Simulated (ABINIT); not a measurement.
PbO (Litharge), 4 atoms in the cell. Symmetry: P4/nmm, No. 129, tetragonal system. Conventional cell: a = 3.990 Å, b = 3.990 Å, c = 5.010 Å, α = 90.00°, β = 90.00°, γ = 90.00°. Around Pb (site symmetry 4mm) lie 4 O at 2.33 Å. O (site symmetry -4m2) is surrounded by 4 Pb at 2.33 Å. 

| Item | Value |
| --- | --- |
| Program | ABINIT 10.8.3 (patched build) |
| Task | band structure |
| Functional | PBEsol |
| Potentials or basis | JTH PAW PBE v2.0 |
| Cutoff | 626 eV |
| k mesh | 6 × 6 × 5 |
| Occupations | fermi-dirac, width 0.05 eV |
| Spin | no spin polarisation |
| Fine-grid cutoff | 1224.51 eV |

Potentials or basis: JTH PAW PBE v2.0.

The run is started by

```sh
$ abinit run.abi > log 2>&1
```

Hardware: 1 thread of AMD EPYC 7R43 64-Core Processor (Zen 3), with other jobs on the host.

Problem. How long does it take, and how much memory?

Solution. Wall time 5.1 min on 1 thread of AMD EPYC 7R43 64-Core Processor (Zen 3), with other jobs on the host, peak memory 0.19 GiB. Counts: scf iterations 30, mpi ranks 1, k points 30, bands 24, plane waves 2872.
